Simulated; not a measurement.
# In2HgS4, a database entry at a rescaled volume

```xyz
14
Lattice="0.0000 5.4199 5.4199 5.4199 0.0000 5.4199 5.4199 5.4199 0.0000" Properties=species:S:1:pos:R:3 pbc="T T T"
Hg    0.0000    0.0000    0.0000
Hg    2.7099    2.7099    2.7099
In    6.7749    6.7749    6.7749
In    6.7749    4.0649    4.0649
In    4.0649    4.0649    6.7749
In    4.0649    6.7749    4.0649
S     4.2058    4.2058    4.2058
S     9.3439    6.9158    6.9158
S     6.6339    6.6339    4.2058
S     6.9158    9.3439    6.9158
S     4.2058    6.6339    6.6339
S     9.3439    9.3439    9.3439
S     6.6339    4.2058    6.6339
S     6.9158    6.9158    9.3439
```

The numbers come from plane-wave PAW DFT: r2SCAN, no spin polarisation, 500 eV, 4×4×4 Γ-centred k points, fermi-dirac occupations (width 0.1 eV). Nothing was relaxed.

Charges: Bader charges in e: In +1.48, Hg +0.63, S -0.90. In the mean In gives up most and S takes most.
Formation energy: -0.62 eV an atom against the elements' usual phases (free molecules for gases, crystals otherwise, with no correction for O₂ or N₂), so it is bound against them; other compounds may still compete. Relaxing would lower it.
Electronic structure: The gap is 1.10 eV, indirect (the least direct gap found is 1.31 eV).
Band edges: Within 0.7 eV of the edges, the states project mainly on S p (92 %) below the gap and on Hg s (42 %), S s (23 %) and In s (16 %) above it.
Contacts: In–S at 2.58 Å: least valence density 0.39 e/Å³ and ELF 0.31 there. Hg–S at 2.59 Å: least valence density 0.42 e/Å³ and ELF 0.29 there. Both are smooth PAW fields, read partly inside the augmentation spheres.

Origin: a database entry at a rescaled volume. Caveats: no spin-orbit coupling, which can shift this gap by tenths of an eV.

Timing: the run behind this (14 atoms in its input) took 6.3 min (wall time) on one thread (processor not recorded). The program was a development build.
